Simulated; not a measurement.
# Two states of MgCrF₆

```
Cr F Mg
1.0
     2.53730    1.46491    4.36688
    -2.53730    1.46491    4.36688
     0.00000   -2.92982    4.36688
Cr F Mg
1 6 1
Direct
  0.00000 0.00000 0.00000
  0.24500 0.65500 0.86000
  0.86000 0.24500 0.65500
  0.65500 0.86000 0.24500
  0.75500 0.34500 0.14000
  0.14000 0.75500 0.34500
  0.34500 0.14000 0.75500
  0.50000 0.50000 0.50000
```

Level: r2SCAN, with U = 3.79 eV and J = 0.45 eV on Cr d (atomic projectors); 500 eV; 4×4×4 Γ-centred mesh; fermi-dirac occupations (width 0.0115 eV); the program, fixed geometry.

State A: Cr1 up (collinear spin). State B: no moments (no spin polarisation).

Task: Compare the two self-consistent states.

Result: State A is lower by 310.1 meV an atom at zero smearing.

| state | free energy (meV/atom) | largest moment in a small sphere (μB) | net moment (μB/cell) | gap on mesh (eV) | pressure (GPa) | largest force (eV/Å) |
| --- | --- | --- | --- | --- | --- | --- |
| A | 0.0 | 1.71 | 2.00 | 1.23 | -0.5 | 0.54 |
| B | 310.1 | 0.00 | 0.00 | 0.33 | -1.3 | 0.66 |

Origin: a database entry at a rescaled volume.

Of two timed runs behind this (inputs of 8 atoms), the shorter took 62 s of wall time and the longer 65 s, on one thread (processor not recorded). Launch command: `dft run input.yaml --threads 1 --pin off --max-ram 2560MiB --backend cpu --events-out ev --progress --plain --runs-dir out`. The program was a development build.
